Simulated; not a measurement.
Runs of the program on SrBi2O6. Symmetry: P-31m, No. 162, trigonal system. The conventional cell has a = 5.541 Å, b = 5.541 Å, c = 5.340 Å, α = 90.00°, β = 90.00°, γ = 120.00°. Bi (site symmetry 32) has 6 O at 2.12 Å as nearest neighbours. Sr (site symmetry -3m) is surrounded by 6 O at 2.54 Å. O (site symmetry m) is surrounded by 2 Bi at 2.12 Å.

```tsv
task	level	cell	cutoff (eV)	points for each segment of the path	gap on the mesh (eV)	pressure (GPa)	relaxed volume (Å³/atom)	largest force (eV/Å)
relaxation of cell and atoms	PBE	relaxed	420	-	1.18	0.0	16.64	-
relaxation of cell and atoms	LDA	relaxed	420	-	(b)	0.0	15.37	0.01
band structure	PBEsol	as given	420	10	1.40	0.7	-	0.14
band structure	r2SCAN	as given	500	10	1.83	(c)	-	(a)
```

Alike in all rows: potentials or basis built-in PAW; no spin polarisation; k mesh 6 × 6 × 5; smearing fermi-dirac 0.05 eV.

Problem. Estimate the missing entries.

Solution. (a) 0.37; (b) 1.36; (c) 0.3.

Caveats: spin-orbit coupling is left out, which as a rule narrows the gap of such compounds by several tenths of an eV; the PAW data sets come from PBE, with cores solved anew for the run's functional, which leaves a small shift of forces and pressure (some runs); odd divisions of the mesh miss points on the zone boundary, where band edges often lie, so the gap on the mesh can be too wide (some runs); the plane-wave basis is chosen anew once the cell has moved, so the energies of steps on either side of that aren't comparable (some runs).

A k mesh can miss the band edges, and the runs leave out spin-orbit coupling on Bi, Sr.

Wall times with 9 atoms in the input: PBEsol band structure, 14 s; r2SCAN band structure, 19 s; LDA cell relaxation, 28 s; PBE cell relaxation, 38 s. They ran on 4 threads of Intel Xeon at 2.7 GHz. Launch command: `dft run input.yaml --threads 4 --pin off --max-ram 11264MiB --backend cpu --events-out ev --progress --plain --runs-dir out`. The times give a sense of scale, and aren't a controlled comparison. The hosts were shared with other jobs. The program was a development build.
